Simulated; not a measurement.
**From the elastic tensor of HfOs at 5 GPa (stress–strain coefficients) to moduli and sound speeds**

Theory: DFT PBEsol, scalar-relativistic, plane waves, PAW. Settings: 420 eV plane-wave cutoff, Γ-centred 14×14×14 mesh, Fermi-Dirac smearing of 0.15 eV. No spin polarisation.

The structure is cubic, space group Pm-3m (No. 221). Conventional cell: a = 3.203 Å, b = 3.203 Å, c = 3.203 Å, α = 90.00°, β = 90.00°, γ = 90.00°. Around Hf (site symmetry m-3m) lie 8 Os at 2.77 Å. Around Os (site symmetry m-3m) lie 8 Hf at 2.77 Å.

In a metal, frequencies and elastic constants depend on the k mesh and the smearing, soft modes and shear constants most. Spin–orbit coupling is left out, which can shift energies with elements as heavy as these. Other phases may be more stable at this pressure.

Relaxed-ion constants (GPa, on the Cartesian axes of the calculation):
C11 = 458.1, C12 = 161.0, C13 = 161.0, C22 = 458.1, C23 = 161.0, C33 = 458.1, C44 = 122.5, C55 = 122.5, C66 = 122.5 GPa; the others vanish.

Density 18.641 g/cm³; 2 atoms in 32.85 Å³.

The values that follow are for a polycrystal of randomly turned grains, by Hill's mean where one number stands.

With S = C⁻¹: B_V = (C11+C22+C33+2(C12+C13+C23))/9, G_V = (C11+C22+C33−C12−C13−C23+3(C44+C55+C66))/15, 1/B_R = S11+S22+S33+2(S12+S13+S23), 15/G_R = 4(S11+S22+S33−S12−S13−S23)+3(S44+S55+S66); Hill is their mean. Then v_l = √((B+4G/3)/ρ), v_t = √(G/ρ), v_m = [(2/v_t³+1/v_l³)/3]^(−1/3) and Θ = (ħ/k_B)·v_m·(6π²n/V)^(1/3) for n atoms in the volume V; E = 9BG/(3B+G), ν = (3B−2G)/(2(3B+G)) and A^U = 5G_V/G_R + B_V/B_R − 6.

```json
{
  "Bulk modulus, Voigt / Reuss / Hill": "260.0 / 260.0 / 260.0 GPa",
  "Shear modulus, Voigt / Reuss / Hill": "132.9 / 131.7 / 132.3 GPa",
  "Young's modulus": "339 GPa",
  "Poisson ratio": "0.282",
  "Pugh ratio B/G": "1.97",
  "Universal anisotropy index": "0.04",
  "Longitudinal and transverse sound speeds": "4839 and 2664 m/s",
  "Debye temperature from the mean sound speed": "348 K"
}
```

Cost: 1 run of about 2.1 core-minutes, on Arm Neoverse V2 (shared hosts).